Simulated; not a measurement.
**Does relaxation matter for the field gradients of WO3?**

Start: a COD entry, taken as it stands.

Space group P4/ncc:1 (No. 130); a = 5.2885, c = 7.8626 Å.

```csv
site,Wyckoff,site symmetry,x,y,z
W,4c,4..,0.5000,0.0000,0.2832
O5,8f,..2,0.2251,0.7749,0.2500
O13,4c,4..,0.5000,0.0000,0.0030
```

One atom of each set is listed.

The numbers come from a DFT calculation (PBE, plane waves and PAW, scalar-relativistic, 420 eV cutoff, Γ-centred 5×5×3 k-points, Fermi–Dirac smearing 0.02 eV).

The largest force at the start is 1.1 eV/Å. Relaxing the ions at fixed cell moves them by 0.100 Å at most (atom 6, O) and 0.072 Å rms.

```csv
site,moved (Å),first shell before,first shell after,V_zz before (10²¹ V/m²),η before
W,0.011,6 O at 1.73–2.20 Å,6 O at 1.76–2.17 Å,18.82,0.00
O5,0.100,"2 W at 1.90 Å, angle 169°","2 W at 1.91 Å, angle 163°",4.65,0.41
O13,0.020,"2 W at 1.73–2.20 Å, angle 180°","2 W at 1.76–2.17 Å, angle 180°",1.24,0.00
```

(1) How do the gradients change?

## Answers

(1) 

```
site  V_zz after  η after  change of V_zz
   W       15.06     0.00           -3.76
  O5        4.62     0.43           -0.03
 O13        1.78     0.00           +0.54
```

The largest change of V_zz is on W, from 18.82 to 15.06. In per cent, |V_zz| changes by -20 on W, -1 to +43 on O (all sites that start above 0.5).

Without spin–orbit coupling the gradients at and beside W can be off by some per cent, at some sites by more.

Time and hardware: of two timed runs behind this (inputs of 16 atoms), the shorter took 8.3 s of wall time and the longer 32 s, on 4 threads of Intel Xeon Platinum 8259CL (Skylake/Cascade Lake). Launch command: `dft run input.yaml --threads 4 --pin off --max-ram 8192MiB --backend cpu --events-out ev --progress --plain --runs-dir out`. The hosts were shared, and the program was a development build.
